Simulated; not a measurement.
CuCl, DFT, LDA, PAW with the program's default frozen-core files, scalar-relativistic, run on 1 thread of Arm Neoverse V2 on a shared host.

The cell comes from COD entry 9013925, which wasn't checked; take it as a given geometry. The listed cell was then made from it by scaling, straining or moving an atom.

Command: `dft run input.yaml --threads 1 --pin off --max-ram 3072MiB --backend cpu --events-out ev --progress --plain --runs-dir out`

```yaml
crystal:
  lattice:
    - [0.054202, 2.737201, 2.737201]
    - [2.737201, 0.054202, 2.737201]
    - [2.737201, 2.737201, 0.054202]
  atoms:
    - { symbol: Cu, position: [0.0, 0.0, 0.0] }
    - { symbol: Cl, position: [0.75, 0.75, 0.75] }
kpoints:
  mp_grid: { grid: [13, 13, 13] }
scf:
  occupations: { method: fermi_dirac, width: 0.05 }
hamiltonian:
  xc: lda
  pseudopotentials: { kind: paw }
output:
  forces: true
  stress: true
  eigenvalues: true
  efg: { contact_densities: true }
```

(1) How large is the problem that the program sets up?

(2) Estimate the wall time and the peak memory.

(3) And the same cell and mesh by all-electron PAW (datasets made for this crystal), asked for forces, stress, eigenvalues, efg, on the same hardware?

Answers

(1) 231 irreducible k-points, 773 plane waves at Γ, 17 bands.

(2) 14 s of wall time for 7 SCF iterations, with a peak of 0.46 GiB. Times on shared machines scatter by tens of per cent.

(3) 50 s, peak memory 0.99 GiB.
